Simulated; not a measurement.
# Rb3B12H12Br: 79Br NMR of the central transition

Cell: a Materials Project structure (computed, not necessarily an observed phase), taken as it stands.

Space group R-3m:H (No. 166); a = 10.3576, c = 11.6645 Å, γ = 120.00°.

```csv
site,Wyckoff,site symmetry,x,y,z
Rb,9e,.2/m,0.1667,0.3333,0.3333
B4,18h,.m,0.4814,0.2407,0.3606
B8,18h,.m,0.9429,0.0571,0.1152
H16,18h,.m,0.1748,0.8252,0.6189
H20,18h,.m,0.0977,0.9023,0.8028
Br,3b,-3m,0.0000,0.0000,0.5000
```

One atom of each set is listed; the run and its k-mesh use a cell of 28 atoms with edges of 7.13, 7.13, 7.13 Å.

Computed with an electronic-structure code: DFT, PBE, plane waves and PAW, scalar-relativistic, 420 eV cutoff, Γ-centred 4×4×4 k-points, Fermi–Dirac smearing 0.05 eV.

79Br has I = 3/2 and Q = 308.7 mb (Pyykkö 2018); at 9.4 T its Larmor frequency is ν₀ = 100.6 MHz. Only the quadrupole interaction is simulated: positions count from each site's isotropic chemical shift, and shift anisotropy, dipolar and J coupling are left out.

Q: Simulate the second-order pattern (static powder, Gaussian broadening 8 kHz) of site Br (6 Rb at 3.57 Å).

A: The calculation gives C_Q = -13.9 MHz and η = 0.00, so ν_Q = 6.94 MHz and the centre of gravity lies at -476 ppm (-47.9 kHz).

(offset (kHz), height): (-175.1, 0), (-166.0, 18), (-157.0, 100), (-147.9, 66), (-138.9, 48), (-129.9, 40), (-120.8, 35), (-111.8, 32), (-102.7, 30), (-93.7, 29), (-84.7, 27), (-75.6, 26), (-66.6, 26), (-57.5, 25), (-48.5, 24), (-39.4, 24), (-30.4, 24), (-21.4, 24), (-12.3, 24), (-3.3, 23), (5.8, 19), (14.8, 19), (23.9, 20), (32.9, 21), (41.9, 23), (51.0, 25), (60.0, 28), (69.1, 33), (78.1, 46), (87.1, 71), (96.2, 12), (105.2, 0)

An axis of threefold or higher order runs through Br, so V_zz lies along it and η is zero.

Without spin–orbit coupling (the program notes it for Rb) the gradients can shift by some per cent, and by up to a factor of two, as the program warns.

Hardware: 1 thread of Arm Neoverse N1 (aarch64; 40 cores open to the job, memory cap 2.5 GiB, no GPU), a shared host with a load of 0.9 a core. Wall time 62 s, CPU time 62 s, peak memory 0.76 GiB.
